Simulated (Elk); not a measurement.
## Bands of BiPt

```
CELL_PARAMETERS angstrom
4.38230 0.00000 0.00000
-2.19115 3.79518 0.00000
0.00000 0.00000 5.53421
ATOMIC_POSITIONS crystal
Bi 0.33333 0.66667 0.25000
Bi 0.66667 0.33333 0.75000
Pt 0.00000 0.00000 0.50000
Pt 0.00000 0.00000 0.00000
```

Atom numbers follow the list: Bi1, Bi2, Pt3, Pt4.

Structure from Materials Project entry mp-1066078 (possibly hypothetical), not relaxed further.

Spin–orbit coupling is left out, though it moves levels of the heavy atoms by tenths of an eV or more.

Computed with DFT, PBE, all-electron APW+lo, Dirac cores, scalar-relativistic bands (Elk 11.2.3 with local patches).

Numerical set-up: a Γ-centred 9×9×6 k mesh, Fermi–Dirac smearing of 0.0272 eV, R·Kmax = 8 on the mean sphere radius, lmax = 10, no spin polarisation; no run of a second program bears this one out, and levels, gaps and moments can depend on Elk's basis and start.

Points in fractions of the reciprocal vectors of this cell: Γ (0, 0, 0), M (0.5, 0, 0), K (0.333, 0.333, 0), A (0, 0, 0.5), L (0.5, 0, 0.5), H (0.333, 0.333, 0.5). The path joins them by straight lines in the order Γ–M–K–Γ–A–L–H–A–L; legs that retrace an earlier one aren't tabulated. Energies are in eV from the Fermi level.

Task: Metal or insulator at this level of theory?

Result: No gap opens: metallic or semimetallic.

Task: Tabulate bands 41 to 47, counted from the lowest band of the run, along the path.

Result: 
```
k (1/Å)  point  band 41  band 42  band 43  band 44  band 45  band 46  band 47
   0.00      Γ    -1.59    -1.59     0.28     0.28     1.06     1.63     2.31
   0.17           -1.61    -1.59    -0.88     0.05     0.97     1.79     2.78
   0.33           -2.13    -1.65    -1.59    -0.55     0.64     0.97     2.82
   0.50           -2.64    -1.68    -1.59    -1.31    -0.09     0.04     2.49
   0.66           -2.57    -2.05    -1.70    -1.58    -1.19    -0.87     2.24
   0.83      M    -2.51    -2.46    -2.24    -1.71    -1.58    -1.42     2.17
   0.95           -2.45    -2.24    -2.01    -1.71    -1.58    -1.08     2.01
   1.07           -2.25    -2.11    -1.69    -1.63    -1.41    -0.50     1.46
   1.19           -2.25    -1.69    -1.67    -1.63    -0.81    -0.01     0.64
   1.31      K    -2.25    -1.65    -1.65    -1.46    -0.15    -0.15     0.35
   1.47           -2.31    -1.84    -1.67    -1.63    -0.67     0.52     0.71
   1.62           -2.47    -1.81    -1.68    -1.60    -0.38     1.10     1.10
   1.78           -2.62    -1.67    -1.60    -1.26     0.21     1.52     1.64
   1.94           -2.10    -1.64    -1.60    -0.56     0.70     1.71     2.26
   2.10           -1.61    -1.59    -0.82     0.05     0.97     1.97     2.48
   2.26      Γ    -1.59    -1.59     0.28     0.28     1.06     1.63     2.31
   2.40           -1.81    -1.81     0.49     0.56     0.56     1.03     2.79
   2.55           -2.21    -2.21    -0.49     0.02     1.15     1.15     3.16
   2.69           -2.62    -2.62    -1.39    -1.00     1.80     1.80     2.85
   2.83      A    -3.00    -3.00    -1.68    -1.68     2.39     2.39     2.39
   2.99           -2.98    -2.98    -1.45    -1.45     1.76     1.76     2.17
   3.16           -2.94    -2.94    -1.17    -1.17     0.87     0.87     1.67
   3.33           -2.86    -2.86    -1.58    -1.58     0.78     0.78     1.17
   3.49           -2.77    -2.77    -2.25    -2.25     0.80     0.80     1.05
   3.66      L    -2.73    -2.73    -2.60    -2.60     0.66     0.66     1.17
   3.78           -2.76    -2.76    -2.50    -2.50    -0.07    -0.07     2.06
   3.90           -2.81    -2.81    -2.32    -2.32    -0.80    -0.80     3.20
   4.02           -2.87    -2.87    -2.12    -2.12    -1.27    -1.27     4.14
   4.13      H    -2.89    -2.89    -2.02    -2.02    -1.44    -1.44     4.47
   4.29           -2.82    -2.82    -2.11    -2.11    -1.23    -1.23     3.94
   4.45           -2.74    -2.74    -1.89    -1.89    -0.83    -0.83     2.96
   4.61           -2.85    -2.85    -1.31    -1.31    -0.25    -0.25     2.17
   4.77           -2.95    -2.95    -1.15    -1.15     0.69     0.69     1.92
   4.93           -2.99    -2.99    -1.47    -1.47     1.79     1.79     2.19
   5.09      A    -3.00    -3.00    -1.68    -1.68     2.39     2.39     2.39
```

The Elk run behind this (4 atoms in its input) needed 4 min of wall time on one thread (processor not recorded).
